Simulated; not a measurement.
**RbMnBi: a series of runs**

Runs on RbMnBi, each read by itself: gap and moments.

Method: DFT PBE, scalar-relativistic, plane waves, PAW.

## (1) The structure to begin with

The structure is tetragonal, space group P4/nmm (No. 129). The conventional cell has a = 4.871 Å, b = 4.871 Å, c = 8.832 Å, α = 90.00°, β = 90.00°, γ = 90.00°. Around Rb (site symmetry 4mm) lie 5 Bi at 3.73 to 4.20 Å and 4 Mn at 3.89 Å. Mn (site symmetry -4m2) is surrounded by 4 Bi at 2.91 Å. Around Bi (site symmetry 4mm) lie 4 Mn at 2.91 Å.

Structure file:

```
Rb Mn Bi
1.0
     4.87100    0.00000    0.00000
     0.00000    4.87100    0.00000
     0.00000    0.00000    8.83241
Rb Mn Bi
2 2 2
Direct
  0.00000 0.50000 0.34282
  0.50000 0.00000 0.65718
  0.00000 0.00000 0.00000
  0.50000 0.50000 0.00000
  0.00000 0.50000 0.81876
  0.50000 0.00000 0.18124
```

## (2) Single point

File input.yaml:

```yaml
crystal:
  lattice:
    - [4.871004, 0.0, 0.0]
    - [0.0, 4.871004, 0.0]
    - [0.0, 0.0, 8.83241]
  atoms:
    - { symbol: Rb, position: [0.0, 0.5, 0.342823] }
    - { symbol: Rb, position: [0.5, 0.0, 0.657177] }
    - { symbol: Mn, position: [0.0, 0.0, 0.0], spin: 4.0 }
    - { symbol: Mn, position: [0.5, 0.5, 0.0], spin: 4.0 }
    - { symbol: Bi, position: [0.0, 0.5, 0.818763] }
    - { symbol: Bi, position: [0.5, 0.0, 0.181237] }
basis:
  ecutwfc: 420
kpoints:
  mp_grid: { grid: [4, 4, 2] }
hamiltonian:
  xc: pbe
scf:
  occupations: { method: gaussian, width: 0.1 }
output:
  forces: true
  stress: true
  eigenvalues: true
  populations: true
magnetization:
  spin_polarized: true
```

Launch:

```console
dft run input.yaml --threads 1 --pin off --max-ram 2560MiB --backend cpu --events-out ev --progress --plain --runs-dir out
```

What it wrote, cut to the lines that bear on the results:

```text
Warning: RAYON_NUM_THREADS=1 ignored (pool sized by the plan → 1); use --threads N
[...]
Pseudopotentials: kind: paw
Pseudopotential: Rb, paw, valence charge 9, recommended cutoff 420 eV (normal), Rb.paw
Pseudopotential: Mn, paw, valence charge 15, recommended cutoff 420 eV (normal), Mn.paw
Pseudopotential: Bi, paw, valence charge 15, recommended cutoff 420 eV (normal), Bi.paw
Functional definition: PBE
[...]
Crystal: 6 atoms, lattice volume = 209.564 Å³
Basis set: ecut = 420 eV, 4129 PW (Γ), exchange–correlation on 72×72×120 points (8 copies of the dense FFT grid, shifted against one another)
Bands: 52, of which v1, the nominal top of the filled ones, is band 39 counted from 1 (38 counted from 0)
Symmetry: 16 space group operations
Space group: P4/nmm (ITA 129), of the structure as read, at distance tolerance 5.9e-5 Å
Magnetic group: BNS 129.411 (UNI 1071), of the structure as read, at distance tolerance 5.9e-5 Å
k-points: 12 of 32
[...]
Starting moments: Σ|m| = 8 μB on 2 of 6 sites
[...]
SCF iter   1: F=—  HF=-39125.697848 eV  |F-HF|=—  |Δ(HF+E_count)|=         —  Δρ=3.78e-2 (↑3.78e-2 ↓1.51e-2)  dr2=4.99e0  dr2_m=7.21e-1  M=9.064 μB ∫|m|=9.185 μB  β_m=0.30  ethr=3.10e-3  ⟨swp⟩=8.6  Hψ=5118  notcnv=0  defer=5
[...]
spin=Collinear: Kerker preconditioning applied to the charge; magnetization (m = ρ↑ − ρ↓) channel mixes plain (no charge-response kernel on spin).
[...]
WARN: an SCF from antiferromagnetic starting moments (0.00, 0.00, -4.16, 4.16, 0.00, 0.00 Bohr magnetons, atom by atom) was not made, by what the run has read of turns of its moments that order reads lower: the deck asks for what bars it, or types moments that do [...]
SCF converged after 13 iterations
Magnetization: 9.3039 μB (43.6519 up, 34.3481 down)
Absolute magnetization: 9.4875 μB (∫|ρ↑−ρ↓|, with the PAW one-centre terms)
Spin contamination: 0.1533 ħ² per cell (⟨S²⟩ above its minimum at these occupations)
Per-site moments (μB) at R_I (Å): [(0.03792685041892837, 1.5379238187749307), (0.03792685041892857, 1.5379238187749307), (4.22005587384359, 1.202216437738932), (4.22005587384359, 1.202216437738932), (-0.014343733085787836, 1.202216437738932), (-0.014343733085788063, 1.202216437738932)]
Free energy (F): -39125.346751 eV
[...]
E sigma→0 (E₀):  -39125.336752 eV
Entropy (-TS):   -0.019998 eV (-3.333 meV/atom)
Fermi energy:    7.521288 eV
[...]
--- Forces (eV/Å), atoms counted from 1 ---
  atom   1  Rb     0.00000000     0.00000000    -0.01175444
  atom   2  Rb    -0.00000000     0.00000000     0.01175444
  atom   3  Mn     0.00000000     0.00000000    -0.00000000
  atom   4  Mn    -0.00000000     0.00000000     0.00000000
  atom   5  Bi     0.00000000     0.00000000     0.02104218
  atom   6  Bi    -0.00000000     0.00000000    -0.02104218
[...]
--- Stress (GPa, compression-positive) ---
       -0.087902       0.000000      -0.000000
        0.000000      -0.087902      -0.000000
       -0.000000      -0.000000       0.043118
  P = ⅓ Tr σ = -0.0442 GPa (-0.442 kbar)
--- Band table (eV; the first three rows and the last of 24) ---
[...]
--- Löwdin populations: 6 sites ---
  site symbol       q [e]    m [muB]
     0     Rb      8.3784     0.0575
     1     Rb      8.3784     0.0575
     2     Mn     14.1688     4.4292
     3     Mn     14.1688     4.4292
     4     Bi     16.2001     0.0716
     5     Bi     16.2001     0.0716
  spilling = 0.006479 (of n_electrons = 78.000000)
```

Caution: the run may have ended on a state that is not the lowest.

It took 23 s on 1 thread of Arm Neoverse V2, shared host; peak memory 0.6 GiB.

## (3) Single point

Changes to input.yaml since step 2:

```diff
@@ -8,4 +8,4 @@
     - { symbol: Rb, position: [0.5, 0.0, 0.657177] }
-    - { symbol: Mn, position: [0.0, 0.0, 0.0], spin: 4.0 }
-    - { symbol: Mn, position: [0.5, 0.5, 0.0], spin: 4.0 }
+    - { symbol: Mn, position: [0.0, 0.0, 0.0], spin: 4.64 }
+    - { symbol: Mn, position: [0.5, 0.5, 0.0], spin: 4.64 }
     - { symbol: Bi, position: [0.0, 0.5, 0.818763] }
@@ -15,3 +15,3 @@
 kpoints:
-  mp_grid: { grid: [4, 4, 2] }
+  mp_grid: { grid: [8, 8, 4] }
 hamiltonian:
@@ -25,2 +25,6 @@
   populations: true
+  write_density: true
+  write_potential: true
+  elf: true
+  volumetric_format: npy
 magnetization:
```

Launch:

```console
dft run input.yaml --threads 1 --pin off --max-ram 2560MiB --backend cpu --events-out ev --progress --plain --runs-dir out
```

What it wrote:

```text
Warning: RAYON_NUM_THREADS=1 ignored (pool sized by the plan → 1); use --threads N
Engine: dft, aarch64-unknown-linux-gnu
[... 5 set-up lines as earlier in the session ...]
  parameter kappa = 0.804
  parameter beta = 0.06672455060314922
  exchange = pbe_x(kappa = kappa, mu = beta*pi^2/3)
  correlation = pbe_c(beta = beta)
Crystal: 6 atoms, lattice volume = 209.564 Å³
Basis set: ecut = 420 eV, 4129 PW (Γ), exchange–correlation on 72×72×120 points (8 copies of the dense FFT grid, shifted against one another)
Bands: 53, of which v1, the nominal top of the filled ones, is band 39 counted from 1 (38 counted from 0)
[... 2 set-up lines as earlier in the session ...]
Magnetic group: BNS 129.411 (UNI 1071), of the structure as read, at distance tolerance 5.9e-5 Å
k-points: 45 of 256
Non-local potential: Rb, projectors of the file, l = 0: 3, l = 1: 2, l = 2: 2
Non-local potential: Mn, projectors of the file, l = 0: 3, l = 1: 2, l = 2: 3, l = 3: 1
Non-local potential: Bi, projectors of the file, l = 0: 2, l = 1: 2, l = 2: 2, l = 3: 2
PAW form: soft (Blöchl's): semilocal exchange-correlation on the pseudo side does not see the compensation charge
PAW one-centre angular grid: Rb, 110 points (default); XC on 64 Gauss nodes
PAW one-centre angular grid: Mn, 590 points (default); XC on 64 Gauss nodes
PAW one-centre angular grid: Bi, 590 points (default); XC on 64 Gauss nodes
Initial density: superposition of atomic densities (chi_scale 0.1, normalization cell, long waves kept (reshape's long-wave potential 0.15 eV rms))
Starting moments: Σ|m| = 9.28 μB on 2 of 6 sites
Initial wavefunctions: pseudopotential atomic-orbital guess
Functional: x = pbe(κ = 0.804, μ = 0.2195149727645171), c = pbe(β = 0.06672455060314922)
SCF iter   1: F=—  HF=-39125.759125 eV  |F-HF|=—  |Δ(HF+E_count)|=         —  Δρ=2.29e-2 (↑2.09e-2 ↓2.29e-2)  dr2=5.01e0  dr2_m=2.45e-2  M=9.096 μB ∫|m|=9.260 μB  β_m=0.30  ethr=3.10e-3  ⟨swp⟩=8.9  Hψ=20033  notcnv=0  defer=4
Mixer restart at iter 1: flushing history
preconditioner: auto → Kerker (q_TF=auto, 2.314 Å⁻¹)  [metal: Δε(μ)=0.014 eV  Ē_g=9.051 eV  σ=0.100 eV  W_gap=0.08  n_scr=46 (ndim 8)  ℏωp=15.8 eV  f_vac=0.021  D(μ)=5.58/eV (n_scr^D=38)]
spin=Collinear: Kerker preconditioning applied to the charge; magnetization (m = ρ↑ − ρ↓) channel mixes plain (no charge-response kernel on spin).
SCF iter   2: F=—  HF=-39125.586530 eV  |F-HF|=—  |Δ(HF+E_count)|=   1.73e-1  Δρ=1.35e-2 (↑1.05e-2 ↓1.35e-2)  dr2=2.09e0  dr2_m=2.42e-2  M=9.202 μB ∫|m|=9.364 μB  β_m=0.46  ethr=3.10e-3  ⟨swp⟩=2.9  Hψ=8072  notcnv=0  defer=454
SCF iter   3: F=—  HF=-39125.367342 eV  |F-HF|=—  |Δ(HF+E_count)|=   2.19e-1  Δρ=5.79e-3 (↑4.08e-3 ↓5.79e-3)  dr2=3.89e-1  dr2_m=8.16e-3  M=9.265 μB ∫|m|=9.433 μB  β_m=0.57  ethr=2.68e-3  ⟨swp⟩=3.6  Hψ=8557  notcnv=0  defer=454
SCF iter   4: F=—  HF=-39125.325125 eV  |F-HF|=—  |Δ(HF+E_count)|=   4.22e-2  Δρ=2.05e-3 (↑2.05e-3 ↓1.67e-3)  dr2=4.35e-2  dr2_m=9.16e-4  M=9.324 μB ∫|m|=9.492 μB  β_m=0.73  ethr=4.98e-4  ⟨swp⟩=3.9  Hψ=9094  notcnv=0  defer=450
SCF iter   5: F=—  HF=-39125.328124 eV  |F-HF|=—  |Δ(HF+E_count)|=   3.00e-3  Δρ=8.90e-4 (↑5.76e-4 ↓8.90e-4)  dr2=9.10e-3  dr2_m=1.77e-4  M=9.354 μB ∫|m|=9.516 μB  β_m=0.86  ethr=5.58e-5  ⟨swp⟩=2.4  Hψ=7143  notcnv=0  defer=450
SCF iter   6: F=—  HF=-39125.330547 eV  |F-HF|=—  |Δ(HF+E_count)|=   2.42e-3  Δρ=5.02e-4 (↑1.87e-4 ↓5.02e-4)  dr2=8.29e-4  dr2_m=8.95e-5  M=9.343 μB ∫|m|=9.503 μB  β_m=0.89  ethr=1.17e-5  ⟨swp⟩=2.0  Hψ=6094  notcnv=0  defer=450
SCF iter   7: F=—  HF=-39125.331153 eV  |F-HF|=—  |Δ(HF+E_count)|=   6.06e-4  Δρ=3.06e-4 (↑7.96e-5 ↓3.06e-4)  dr2=4.52e-4  dr2_m=4.37e-5  M=9.335 μB ∫|m|=9.496 μB  β_m=0.94  ethr=1.06e-6  ⟨swp⟩=2.0  Hψ=6391  notcnv=0  defer=450
SCF iter   8: F=—  HF=-39125.331270 eV  |F-HF|=—  |Δ(HF+E_count)|=   1.17e-4  Δρ=4.43e-5 (↑4.43e-5 ↓3.92e-5)  dr2=7.83e-5  dr2_m=2.51e-7  M=9.333 μB ∫|m|=9.494 μB  β_m=0.97  ethr=5.79e-7  ⟨swp⟩=1.9  Hψ=5600  notcnv=0  defer=450
SCF iter   9: F=—  HF=-39125.331287 eV  |F-HF|=—  |Δ(HF+E_count)|=   1.65e-5  Δρ=2.50e-5 (↑2.50e-5 ↓2.07e-5)  dr2=1.43e-5  dr2_m=3.34e-7  M=9.335 μB ∫|m|=9.496 μB  β_m=0.99  ethr=1.00e-7  ⟨swp⟩=2.0  Hψ=5639  notcnv=0  defer=450
SCF iter  10: F=—  HF=-39125.331289 eV  |F-HF|=—  |Δ(HF+E_count)|=   2.54e-6  Δρ=2.14e-5 (↑1.36e-5 ↓2.14e-5)  dr2=5.49e-6  dr2_m=5.55e-8  M=9.335 μB ∫|m|=9.496 μB  β_m=0.99  ethr=1.83e-8  ⟨swp⟩=2.0  Hψ=5879  notcnv=0  defer=450
SCF iter  11: F=—  HF=-39125.331290 eV  |F-HF|=—  |Δ(HF+E_count)|=   3.89e-7  Δρ=1.14e-5 (↑9.30e-6 ↓1.14e-5)  dr2=1.11e-6  dr2_m=9.79e-9  M=9.336 μB ∫|m|=9.497 μB  β_m=0.93  ethr=7.04e-9  ⟨swp⟩=2.0  Hψ=5898  notcnv=0  defer=450
SCF iter  12: F=—  HF=-39125.331290 eV  |F-HF|=—  |Δ(HF+E_count)|=   1.41e-8  Δρ=4.14e-6 (↑4.14e-6 ↓2.33e-6)  dr2=1.28e-7  dr2_m=2.81e-9  M=9.336 μB ∫|m|=9.497 μB  β_m=0.89  ethr=1.42e-9  ⟨swp⟩=2.0  Hψ=7683  notcnv=0  defer=450
SCF iter  13: F=-39125.331290 eV  HF=-39125.331290 eV  |F-HF|=3.78e-10  |Δ(HF+E_count)|=   1.84e-8  Δρ=1.30e-6 (↑1.30e-6 ↓1.00e-6)  dr2=2.35e-8  dr2_m=1.49e-10  M=9.336 μB ∫|m|=9.497 μB  ethr=1.28e-10  ⟨swp⟩=16.0  Hψ=37331  notcnv=0
SCF 1 converged in 13 iterations: F = -39125.331290 eV  dr2 = 2.35e-8
WARN: an SCF from antiferromagnetic starting moments (0.00, 0.00, -4.64, 4.64, 0.00, 0.00 Bohr magnetons, atom by atom) was not made, by what the run has read of turns of its moments that order reads lower: the deck asks for what bars it, or types moments that do (magnetization.spin_polarized, in the input reference, names some of the keys), or the run goes by scf.lower_state_search: light, the default, which as a rule tries one only behind a close that has lost an order of both signs, or on which an open d or half-filled 4f shell of a PAW file has lost a moment that was set nearer to Hund's than to what is left; or, under a Hubbard U, one that names an f shell that the input leaves bare beside given moments, or a larger moment for a shell of low spin that is given one. standard, with a start from the atoms, tries one behind each close (in a relaxation, ahead of its steps or at their end). To set out from that order, type those moments (crystal.atoms[].spin; where shells were raised to Hund's moment, beside crystal.symmetry.detect: false) under scf.lower_state_search: light. The bands of the close that named these starting moments, or of the one ahead of a search that led to it (under cold or Methfessel-Paxton smearing those of the Gaussian ahead of it) read a cost of -415.51 meV for the turn to them, carried on from a small turn (-415.51 by the pairs of d shells alone)
SCF converged after 13 iterations
Magnetization: 9.3358 μB (43.6679 up, 34.3321 down)
Absolute magnetization: 9.5013 μB (∫|ρ↑−ρ↓|, with the PAW one-centre terms)
Spin contamination: 0.1495 ħ² per cell (⟨S²⟩ above its minimum at these occupations)
Per-site moments (μB) at R_I (Å): [(0.037508236582341245, 1.5379238187749307), (0.03750823658234138, 1.5379238187749307), (4.22959597075868, 1.202216437738932), (4.22959597075868, 1.202216437738932), (-0.011771550497476363, 1.202216437738932), (-0.01177155049747625, 1.202216437738932)]
Free energy (F): -39125.331290 eV
Harris-Foulkes:  -39125.331290 eV  (|F-HF|=3.78e-10)
Internal energy: -39125.307811 eV  (E = F + TS)
E sigma→0 (E₀):  -39125.319551 eV
Entropy (-TS):   -0.023478 eV (-3.913 meV/atom)
Fermi energy:    7.520774 eV
--- Per-component energies (eV) ---
  E_band       = -1110.772601
  E_kinetic    = 1590.191166
  E_local      = -12345.014277  (includes V_loc(G=0)·N_el)
  E_nonlocal   = 1965.849960
  E_hartree    = 4893.281514
  E_xc         = -783.355062
  E_vxc        = -843.482559  (∫ρ·V_xc dr)
  E_paw        = -29177.105898  (= ΣΔE_a)
  E_vpaw       = -1264.882007  (= ΣTr[D̂ρ^β])
  E_aug_tail   = -0.000916  (compensation charges beyond the density's cutoff)
  E_ewald      = -5269.154298
  E_smearing   = -0.023478  (= −TS)
  E_closure    = 0.000000  (closes the sum)
  Σ components = -39125.331290   (vs F -39125.331290, Δ=0.00e0)
--- Forces (eV/Å), atoms counted from 1 ---
  atom   1  Rb     0.00000000     0.00000000    -0.01022364
  atom   2  Rb    -0.00000000     0.00000000     0.01022364
  atom   3  Mn    -0.00000000     0.00000000     0.00000000
  atom   4  Mn     0.00000000     0.00000000     0.00000000
  atom   5  Bi    -0.00000000     0.00000000     0.01671771
  atom   6  Bi     0.00000000     0.00000000    -0.01671771
  max |Σ_I F_I| component: 6.94e-18 eV/Å
--- Stress (GPa, compression-positive) ---
        0.050764       0.000000      -0.000000
        0.000000       0.050764       0.000000
       -0.000000       0.000000       0.016466
  P = ⅓ Tr σ = 0.0393 GPa (0.393 kbar)
--- Band table (eV; the first three rows and the last of 90) ---
  k-point 0 ↑: bands = ["-74.2959", "-74.2950", "-43.1805", "-43.1790", "-42.9821", "-42.9821", "-42.9734", "-42.9734", "-20.4932", "-20.4764", "-14.6534", "-14.6502", "-14.6385", "-14.6385", "-14.6342", "-14.6342", "-14.6305", "-14.6271", "-14.6155", "-14.6142", "-4.7500", "-4.6411", "-4.6411", "-4.6298", "-4.5556", "-4.5556", "-3.3961", "-2.8058", "3.3138", "3.8275", "3.8544", "3.8544", "4.1075", "4.4093", "4.4093", "4.4754", "4.8647", "4.9733", "5.1677", "5.9660", "5.9660", "7.3613", "7.3847", "8.1937", "8.1937", "8.2878", "9.1867", "9.7189", "10.5492", "11.4598", "11.4598", "11.9439", "12.3227"]
  k-point 1 ↑: bands = ["-74.2959", "-74.2950", "-43.1805", "-43.1790", "-42.9821", "-42.9821", "-42.9734", "-42.9734", "-20.4932", "-20.4764", "-14.6534", "-14.6502", "-14.6384", "-14.6384", "-14.6342", "-14.6342", "-14.6305", "-14.6271", "-14.6157", "-14.6140", "-4.7389", "-4.6557", "-4.6410", "-4.6410", "-4.5557", "-4.5557", "-3.3446", "-2.8381", "3.3271", "3.7670", "3.8563", "3.8563", "4.1075", "4.4088", "4.4088", "4.4765", "4.8647", "4.9692", "5.1677", "5.9544", "5.9544", "6.7683", "8.2105", "8.2105", "8.3353", "8.3479", "9.3009", "9.3339", "11.1512", "11.1940", "11.5657", "11.5657", "12.6187"]
  k-point 2 ↑: bands = ["-74.2959", "-74.2950", "-43.1805", "-43.1790", "-42.9821", "-42.9821", "-42.9734", "-42.9734", "-20.4931", "-20.4765", "-14.6534", "-14.6502", "-14.6384", "-14.6384", "-14.6342", "-14.6342", "-14.6305", "-14.6271", "-14.6158", "-14.6139", "-4.7063", "-4.7024", "-4.6408", "-4.6408", "-4.5559", "-4.5559", "-3.2860", "-2.8780", "3.3491", "3.6984", "3.8582", "3.8582", "4.1075", "4.4084", "4.4084", "4.4777", "4.8647", "4.9612", "5.1677", "5.9431", "5.9431", "6.5843", "8.2269", "8.2269", "8.4352", "9.0615", "9.1436", "9.3301", "10.5021", "11.7546", "11.7546", "12.1877", "12.4590"]
  k-point 44 ↓: bands = ["-69.8611", "-69.8611", "-38.7505", "-38.7505", "-38.6676", "-38.6676", "-38.6545", "-38.6545", "-20.4630", "-20.4630", "-14.6474", "-14.6474", "-14.6402", "-14.6402", "-14.6373", "-14.6373", "-14.6335", "-14.6335", "-14.6079", "-14.6079", "-4.7198", "-4.7198", "-4.5978", "-4.5978", "-4.5975", "-4.5975", "-2.8065", "-2.8065", "3.9746", "3.9746", "5.6640", "5.6640", "5.6926", "5.6926", "7.6449", "7.6449", "7.7959", "7.7959", "8.4534", "8.4534", "8.5006", "8.5006", "9.1630", "9.1630", "9.9312", "9.9312", "11.2139", "11.2139", "11.9320", "11.9320", "12.0076", "12.0076", "13.9425"]
--- Löwdin populations: 6 sites ---
  site symbol       q [e]    m [muB]
     0     Rb      8.3770     0.0570
     1     Rb      8.3770     0.0570
     2     Mn     14.1696     4.4411
     3     Mn     14.1696     4.4411
     4     Bi     16.2020     0.0758
     5     Bi     16.2020     0.0758
  spilling = 0.006446 (of n_electrons = 78.000000)
```

Caution: the run may have ended on a state that is not the lowest.

It took 94 s on 1 thread of Arm Neoverse V2, shared host; peak memory 0.95 GiB.

Density in a lattice plane of the grid's cell (edges 4.87 and 8.83 Å, at 0.000 of the third edge), which holds Rb and Mn and Bi.

Values in e/Å³, 12 rows by 6 columns:
```
 1.85  0.22  0.05  0.04  0.05  0.22
 0.09  0.06  0.04  0.06  0.04  0.06
 0.04  0.04  0.32  1.17  0.32  0.04
 0.02  0.04  1.21  1.10  1.21  0.04
 0.01  0.03  0.53  1.74  0.53  0.03
 0.01  0.01  0.05  0.12  0.05  0.01
 0.01  0.02  0.04  0.05  0.04  0.02
 0.02  0.04  0.13  0.24  0.13  0.04
 0.04  0.09  0.72  3.65  0.72  0.09
 0.09  0.16  1.63  7.59  1.63  0.16
 1.85  0.30  0.43  1.29  0.43  0.30
28.62  1.03  0.13  0.13  0.13  1.03
```
Columns run along the first of these edges and rows up along the second, over one cell in 6 and 12 even steps from the bottom left corner. Atoms in the plane (fractional): Rb at (0.50, 0.66), Mn at (0.00, 0.00), Bi at (0.50, 0.18).

ELF in the same plane.

Ten even steps from '0' (0.02) to '9' (0.90):
```
76311222221136
22111000001112
11110000000111
22100145410012
11003899983001
00017975797100
00038940498300
00028998998200
00003789873000
00000123210000
00000000000000
00124555554210
00246777776420
01356555556531
12455432345542
23554301034553
12454310134542
21145443445411
76224444444226
98412444442148
```
Columns run along the first of these edges and rows up along the second, over one cell in 14 and 20 even steps from the bottom left corner. Atoms in the plane (fractional): Rb at (0.50, 0.66), Mn at (0.00, 0.00), Bi at (0.50, 0.18).

Both are smooth fields of the valence electrons: close to the nuclei they are not physical.

Spin density (up less down) in a lattice plane of the grid's cell (edges 4.87 and 8.83 Å, at 0.000 of the third edge), which holds Rb and Mn and Bi.

Ten even steps from ' ' (-0.01 e/Å³) to '@' (8.45 e/Å³):
```
--..                      ..
                            
                            
                            
                            
                            
                            
                            
                            
                            
                            
                            
                            
                            
                            
                            
                            
                            
--..                      ..
@@==                      ==
```
Columns run along the first of these edges and rows up along the second, over one cell in 14 and 20 even steps from the bottom left corner. Atoms in the plane (fractional): Rb at (0.50, 0.66), Mn at (0.00, 0.00), Bi at (0.50, 0.18).

The highest ELF values outside the cores: 0.66 between the atoms, 1.7 Å from Bi; 0.66 beside Bi, off the lines to its neighbours, 1.6 Å from Bi.

## (4) Results

| step | level | volume (Å³/atom) | pressure (GPa) | gap on the mesh (eV) | largest spin moment (μB) | time |
| --- | --- | --- | --- | --- | --- | --- |
| 2 | PBE, scalar-relativistic | 34.927 | 0.0 | metal | 4.22 | 23 s |
| 3 | PBE, scalar-relativistic | 34.927 | 0.0 | metal | 4.23 | 94 s |

Each row holds for the state that its run reached, which need not be the ground state, so the rows aren't joined into a trend here.
